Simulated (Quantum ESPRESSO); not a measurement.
SiS2:

```
S Si
1.0
    -2.77961    2.77961    4.33698
     2.77961   -2.77961    4.33698
     2.77961    2.77961   -4.33698
S Si
4 2
Direct
  0.65799 0.62500 0.53299
  0.37500 0.90799 0.03299
  0.87500 0.34201 0.96701
  0.09201 0.12500 0.46701
  0.00000 0.00000 0.00000
  0.75000 0.25000 0.50000
```

The cell comes from a database or a generator and needn't be the stable form of this composition.

Base run:

| Quantity | Value |
| --- | --- |
| Program | Quantum ESPRESSO 7.5 |
| Functional | PBE |
| Potentials or basis | SSSP 1.3 efficiency PBE |
| Cutoff | 748 eV |
| Density cutoff | 5987 eV |
| k mesh | 7 × 7 × 7 |
| Occupations | fermi-dirac, width 0.05 eV |
| Spin | no spin polarisation |

Its results: band gap on the k mesh 3.24 eV, indirect (least direct gap 3.35 eV); pressure 2.2 GPa; largest force 0.254 eV/Å.

Q: The run is repeated on the same cell with these changes: functional from PBE to LDA; potentials or basis from SSSP 1.3 efficiency PBE to GBRV 1.5 LDA; cutoff from 748 eV to 612 eV; density cutoff from 5987 eV to 4898 eV. What comes out?

A: Band gap on the k mesh 3.05 eV, indirect (least direct gap 3.16 eV); pressure -1.7 GPa; largest force 0.062 eV/Å.

Caveats: some levels on the path didn't converge.

A k mesh can miss the band edges.

Wall time of the runs with 6 atoms in the input: LDA band structure, 93 s; PBE band structure, 1.7 min. They ran on 2 MPI ranks of AMD EPYC 9R45 (Zen 5). The times give a sense of scale, and aren't a controlled comparison. The hosts were shared with other jobs, which can slow a run.
